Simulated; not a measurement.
What a change of settings does to a run on C

The cell is the one relaxed in the Materials Project (mp-66), not relaxed further here; entries there can be hypothetical. The listed cell was then made from it by scaling, straining or moving an atom.

First run: DFT, r2SCAN, all-electron LAPW, scalar-relativistic.

Command: `dft run input.yaml --threads 1 --pin off --max-ram 2048MiB --backend cpu --events-out ev --progress --plain --runs-dir out` The run took about 5.9 s on 1 thread of a shared machine.

```yaml
crystal:
  lattice:
    - [0.0, 1.8152906853, 1.8152906853]
    - [1.8152906853, 0.0, 1.8152906853]
    - [1.8152906853, 1.8152906853, 0.0]
  atoms:
    - { symbol: C, position: [0.0, 0.0, 0.0] }
    - { symbol: C, position: [0.25, 0.25, 0.25] }
kpoints:
  mp_grid: { grid: [14, 14, 14] }
scf:
  occupations: { method: fermi_dirac, width: 0.03 }
hamiltonian:
  xc: r2scan
  pseudopotentials: { kind: all_electron, lapw: { basis_error: 0.0005 } }
output:
  forces: true
  stress: true
  eigenvalues: true
```

Result: converged; pressure -23.9 GPa; gap on the k mesh 4.22 eV; 5 SCF iterations.

The input is then changed:

```diff
@@ -8,5 +8,5 @@
     - { symbol: C, position: [0.25, 0.25, 0.25] }
 kpoints:
-  mp_grid: { grid: [14, 14, 14] }
+  mp_grid: { grid: [7, 7, 7], shift: [0.5, 0.5, 0.5] }
 scf:
   occupations: { method: fermi_dirac, width: 0.03 }
```

(1) What does the second run give?

## Answers

(1) It converged; energy at zero smearing 0.0 meV/atom from the first run; pressure -23.9 GPa; gap on the k mesh 4.86 eV (the mesh can miss the band edges); 5 SCF iterations.
